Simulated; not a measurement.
(CH3)2NH on the (001) surface of WS₂, space group R3m (No. 160) (top face towards +c; held atoms: 1, 2, 3, 4, 5, 6, 7, 8, 9), one molecule per 77.7 Å². Starting structure (flat, lowest atom N over a top S site; the molecule's atoms stand last):

```
CELL_PARAMETERS angstrom
9.47161 0.00000 0.00000
-4.73580 8.20265 0.00000
0.00000 0.00000 22.71177
ATOMIC_POSITIONS crystal
S 0.44444 0.22222 0.35224
S 0.44444 0.55556 0.35224
S 0.44444 0.88889 0.35224
S 0.77778 0.22222 0.35224
S 0.77778 0.55556 0.35224
S 0.77778 0.88889 0.35224
S 0.11111 0.22222 0.35224
S 0.11111 0.55556 0.35224
S 0.11111 0.88889 0.35224
W 0.22222 0.11111 0.42168
W 0.22222 0.44444 0.42168
W 0.22222 0.77778 0.42168
W 0.55556 0.11111 0.42168
W 0.55556 0.44444 0.42168
W 0.55556 0.77778 0.42168
W 0.88889 0.11111 0.42168
W 0.88889 0.44444 0.42168
W 0.88889 0.77778 0.42168
S 0.44444 0.22222 0.49111
S 0.44444 0.55556 0.49111
S 0.44444 0.88889 0.49111
S 0.77778 0.22222 0.49111
S 0.77778 0.55556 0.49111
S 0.77778 0.88889 0.49111
S 0.11111 0.22222 0.49111
S 0.11111 0.55556 0.49111
S 0.11111 0.88889 0.49111
C 0.27999 0.31974 0.61069
N 0.11111 0.22222 0.59062
C 0.01516 0.29530 0.61069
H 0.28624 0.32710 0.65959
H 0.33709 0.44452 0.59176
H 0.35077 0.26215 0.59540
H 0.06180 0.10686 0.61003
H 0.01494 0.30207 0.65959
H 0.88732 0.21940 0.59540
H 0.06443 0.41937 0.59176
```

Theory: DFT PBE+D3(BJ), scalar-relativistic, plane waves, PAW. Plane waves to 420 eV, a k mesh through Γ of 2×2×1 on the computed 37-atom cell and Gaussian smearing (0.05 eV); no spin polarisation. The cell repeats along c with a dipole correction in the vacuum.

E_ads is per molecule, from the clean relaxed slab and the free relaxed molecule; negative means bound; no zero-point or thermal terms, forces under 0.04 eV/Å, and the free molecule is spin-polarised where open-shell. Heights count from the highest slab atom.

**Question.** What does it relax to?

**Answer.** E_ads = -0.42 eV; the molecule stays whole. Final structure after 24 steps:

```yaml
crystal:
  lattice:
    - [9.47161, 0.00000, 0.00000]
    - [-4.73580, 8.20265, 0.00000]
    - [0.00000, 0.00000, 22.71177]
  atoms:
    - { symbol: S, position: [0.44444, 0.22222, 0.35224] }
    - { symbol: S, position: [0.44444, 0.55556, 0.35224] }
    - { symbol: S, position: [0.44444, 0.88889, 0.35224] }
    - { symbol: S, position: [0.77778, 0.22222, 0.35224] }
    - { symbol: S, position: [0.77778, 0.55556, 0.35224] }
    - { symbol: S, position: [0.77778, 0.88889, 0.35224] }
    - { symbol: S, position: [0.11111, 0.22222, 0.35224] }
    - { symbol: S, position: [0.11111, 0.55556, 0.35224] }
    - { symbol: S, position: [0.11111, 0.88889, 0.35224] }
    - { symbol: W, position: [0.22205, 0.11108, 0.42184] }
    - { symbol: W, position: [0.22223, 0.44446, 0.42152] }
    - { symbol: W, position: [0.22222, 0.77773, 0.42157] }
    - { symbol: W, position: [0.55555, 0.11110, 0.42168] }
    - { symbol: W, position: [0.55555, 0.44447, 0.42169] }
    - { symbol: W, position: [0.55551, 0.77772, 0.42157] }
    - { symbol: W, position: [0.88901, 0.11107, 0.42184] }
    - { symbol: W, position: [0.88892, 0.44447, 0.42169] }
    - { symbol: W, position: [0.88895, 0.77788, 0.42175] }
    - { symbol: S, position: [0.44459, 0.22228, 0.49112] }
    - { symbol: S, position: [0.44427, 0.55552, 0.49110] }
    - { symbol: S, position: [0.44439, 0.88878, 0.49110] }
    - { symbol: S, position: [0.77769, 0.22228, 0.49112] }
    - { symbol: S, position: [0.77780, 0.55560, 0.49116] }
    - { symbol: S, position: [0.77740, 0.88856, 0.49104] }
    - { symbol: S, position: [0.11136, 0.22278, 0.49107] }
    - { symbol: S, position: [0.11125, 0.55552, 0.49110] }
    - { symbol: S, position: [0.11118, 0.88857, 0.49105] }
    - { symbol: C, position: [0.17321, 0.09198, 0.63080] }
    - { symbol: N, position: [0.00719, 0.01450, 0.60843] }
    - { symbol: C, position: [0.91415, 0.08680, 0.63113] }
    - { symbol: H, position: [0.18097, 0.09468, 0.67953] }
    - { symbol: H, position: [0.24055, 0.21871, 0.61504] }
    - { symbol: H, position: [0.23514, 0.02887, 0.61360] }
    - { symbol: H, position: [0.94815, 0.89254, 0.61681] }
    - { symbol: H, position: [0.90993, 0.08966, 0.67988] }
    - { symbol: H, position: [0.78881, 0.01967, 0.61432] }
    - { symbol: H, position: [0.96906, 0.21314, 0.61525] }
```

Each end is the local minimum that its start leads to.

The reference crystal is a form of WS2, which isn't its usual structure.

Wall time of the runs, where recorded: PBE+D3(BJ) single point (3 runs, 10 to 37 atoms), 7.2 to 31 s each on 4 threads of Intel Xeon Platinum 8259CL (Skylake/Cascade Lake); PBE+D3(BJ) cell relaxation (3 atoms), 29 s on one thread of AMD EPYC 9R45 (Zen 5); PBE+D3(BJ) relaxation (3 runs, 27 to 37 atoms), 29 s to 11 min each on 4 threads of Intel Xeon Platinum 8259CL (Skylake/Cascade Lake). Launch command of the longest: `dft run input.yaml --threads 4 --pin off --max-ram 10240MiB --backend cpu --events-out ev --progress --plain --runs-dir out`. This isn't a like-for-like benchmark. The hosts were shared, and the program was a development build.
